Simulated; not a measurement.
**SnO2: the effect of functional**

Crystal: SnO2.

```xyz
3
Lattice="1.6278 0.9398 4.8324 -1.6278 0.9398 4.8324 0.0000 -1.8796 4.8324" Properties=species:S:1:pos:R:3 pbc="T T T"
Sn    0.0000    0.0000    7.2486
O     0.0000    0.0000   11.0589
O     0.0000    0.0000    3.4383
```

Measurements of this composition are mostly on another form, of space group No. 136.

The cell isn't the ideal one: volume scaled by 1.02.

Alike in all runs:

```yaml
Program: an electronic-structure code
Task: single point
Potentials_or_basis: all-electron LAPW, scalar-relativistic
Cutoff: 348 eV (chosen from the basis error)
Basis_error_allowed: 0.002 eV/atom
k_mesh: 10 × 10 × 10
Occupations: fermi-dirac, width 0.05 eV
Spin: no spin polarisation
```

```csv
functional,gap on the mesh (eV),pressure (GPa),largest force (eV/Å)
LDA,1.66,-11.4,0.86
PBEsol,1.75,-7.6,0.59
r2SCAN,?,?,?
```

Question: What does the run with functional r2SCAN give?

Answer: gap on the mesh 2.30 eV; pressure -9.7 GPa; largest force 0.83 eV/Å.

Caveats: spin-orbit coupling is left out, which moves the levels of the heavy elements.

A k mesh can miss the band edges.

Runs at the PBE level aren't shown here.

Wall time of the runs with 3 atoms in the input: LDA single point, 25 s; PBEsol single point, 28 s; r2SCAN single point, 32 s. They ran on 2 threads of Arm Neoverse V1. Each time covers all that its run computed. The hosts were shared, and the program was a development build.
